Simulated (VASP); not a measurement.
NdSb:

```
CELL_PARAMETERS angstrom
0.00000 3.16900 3.16900
3.16900 0.00000 3.16900
3.16900 3.16900 0.00000
ATOMIC_POSITIONS crystal
Nd 0.00000 0.00000 0.00000
Sb 0.50000 0.50000 0.50000
```

- Program: VASP 6.6.1
- Task: relaxation of cell and atoms
- Functional: PBE
- Potentials or basis: VASP PAW PBE potentials, release 64 (Nd_3, Sb), 4f in core
- Cutoff: 600 eV
- k mesh: 7 × 7 × 7
- Occupations: fermi-dirac, width 0.05 eV
- Spin: collinear spin, ferromagnetic start
- Starting moments: [3.0, 0.0] μB

At the start: pressure 1.7 GPa; volume 31.82 Å³/atom.

Problem. Where does the relaxation end?

Solution. Over 3 steps the energy falls by 4.7 meV/atom and the volume is 32.75 Å³/atom (+2.9 %); space group Fm-3m (No. 225, to 0.05 Å); moment 0.00 μB per cell.

Step by step:
```tsv
step	energy change (eV)	largest force (eV/Å)	pressure (GPa)	volume (Å³)
1	0.0000	0.0000	1.69	63.65
2	-0.0052	0.0000	-1.04	66.79
3	-0.0095	0.0000	0.00	65.50
```

Final structure:
```yaml
crystal:
  lattice:
    - [0.00000, 3.19936, 3.19936]
    - [3.19936, 0.00000, 3.19936]
    - [3.19936, 3.19936, 0.00000]
  atoms:
    - { symbol: Nd, position: [0.00000, 0.00000, 0.00000] }
    - { symbol: Sb, position: [0.50000, 0.50000, 0.50000] }
```

Caveat: the magnetic or orbital state may not be the lowest.

The PBE cell relaxation behind this (2 atoms in its input) took 77 s of wall time on one MPI rank of Intel Xeon 6975P-C (Granite Rapids). Command: `mpirun -np 1 vasp_std > vasp.out`. The host was shared, so the time is rough.
